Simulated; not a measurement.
## V2O3: predicting SCF behaviour

System: V2O3, a measured crystal structure (space group C2/c); the cell holds 10 atoms. Sizeable forces remain on the atoms, so the positions aren't those of the computed minimum. Source: COD entry 1533584, which need not be the ambient phase.

```xyz
10
Lattice="4.3069 -2.5027 0.0000 4.3069 2.5027 0.0000 -3.0244 0.0000 4.6552" Properties=species:S:1:pos:R:3 pbc="T T T"
O     3.5508   -0.3334    1.1638
O     2.0386    0.3334    3.4914
O     6.5540   -0.4970    1.1247
O     0.5476   -0.4970    1.2029
O    -0.9646    0.4970    3.5305
O     5.0418    0.4970    3.4523
V     0.6028    1.2388    4.4485
V     3.4744    1.2388    2.5343
V     4.9866   -1.2388    0.2067
V     2.1150   -1.2388    2.1209
```

Atoms are numbered from 1 in the order listed.

All numbers below come from DFT, LDA+U, PAW, plane waves, scalar-relativistic.

```
Hubbard term (Dudarev form) : U − J = 4 eV on V d, on Löwdin-orthonormalised all-electron atomic orbitals
Plane-wave cutoff           : 420 eV
k-point mesh                : 5×5×4 (Γ-centred)
Occupations                 : Gaussian smearing, 0.03 eV
Spin                        : collinear, starting moments V7 2.00, V8 2.00, V9 2.00, V10 2.00 μB
```

Site moments are integrals over atomic spheres and don't add up to the total.

The starting density is a sum of atomic densities. β is the mixing step of the charge; the magnetisation has a step of its own, which the program sets unless it is named.

A static U favours moments and orbital order; the result depends on U and need not be the measured state. Only one magnetic start was run, with no search, so the state need not be the lowest.

Default run: converged in 28 iterations, ferromagnetic, site moments V7 1.54, V8 1.54, V9 1.54, V10 1.54 μB, total 8.00 μB per cell, a gap of 0.49 eV on the k-mesh. The search for lower states is off, and runs that name a mixer don't switch to direct minimisation.

(1) Change to 0 bands beyond the filled ones (limit 100 iterations). Does it converge, and to what?

(2) Outcome with k-point mesh 3x3x2 (limit 100 iterations)?

(3) Outcome with 1 band beyond the filled ones (limit 100 iterations)?

(4) What happens with density-residual threshold 1e-4 eV?

Results:

(1) Input refused. inconsistent input (scf.n_extra_bands): n_bands = 44 cannot host the net starting moment |Σ_I m_I| = 8.0000 μB: with N_el = 88 the majority spin channel must hold (N_el + |M|)/2 = 48.0000 electrons at no more than one per band — at least 48 bands (44 bands cap the reachable moment at 2·n_bands − N_el = 0.0000 μB) [...]

(2) Converged in 27 iterations: free energy shifted by -0.2 meV/atom, forces change by up to 0.018 eV/Å.

(3) Input refused. inconsistent input (scf.n_extra_bands): n_bands = 45 cannot host the net starting moment |Σ_I m_I| = 8.0000 μB: with N_el = 88 the majority spin channel must hold (N_el + |M|)/2 = 48.0000 electrons at no more than one per band — at least 48 bands (45 bands cap the reachable moment at 2·n_bands − N_el = 2.0000 μB) [...]

(4) Converged in 22 iterations: the same free energy, the program's other tests kept it going past the loose threshold, forces change by up to 0.004 eV/Å.
